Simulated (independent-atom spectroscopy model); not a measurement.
## LiPH₂O₂: X-ray fluorescence

Material: LiPH₂O₂, density 1.548 g/cm³ (from a cell in the Crystallography Open Database). Simulated primary fluorescence of a thick homogeneous sample (Sherman equation, xraylib cascade cross sections); no secondary enhancement or detector response. Only a fixed set of main lines is modelled (Kα, Kβ; from Sc Lℓ, Lη, Lα, Lβ1-4,6,15, Lγ1-3; from Gd Mα and Mβ, which are rough), and Siegbahn partners within 80 eV are merged at their weighted mean. Lines under 1 keV or 0.3 % are left out.

Input settings:

```yaml
task: "xrf"
elements: ["Li", "P", "H", "O"]
counts: [1, 1, 2, 2]
density: 1.548   # g/cm^3
photon_energy: 22.163   # keV
incidence_angle: 90   # deg
take_off_angle: 30   # deg
```

Conditions: 22.163 keV photons, incidence 90°, take-off 30° from the surface.

| energy (keV) | assignment | relative intensity | depth (μm) |
| --- | --- | --- | --- |
| 2.010 | P Kα1,2 | 100.0 | 7.4 |
| 2.136 | P Kβ1,3 | 5.3 | 8.8 |

The depth is the 1/e sampling depth of each line in this geometry.

No peak is listed for Li, H, O: its lines are not excited, lie outside the range or fall under the cut.
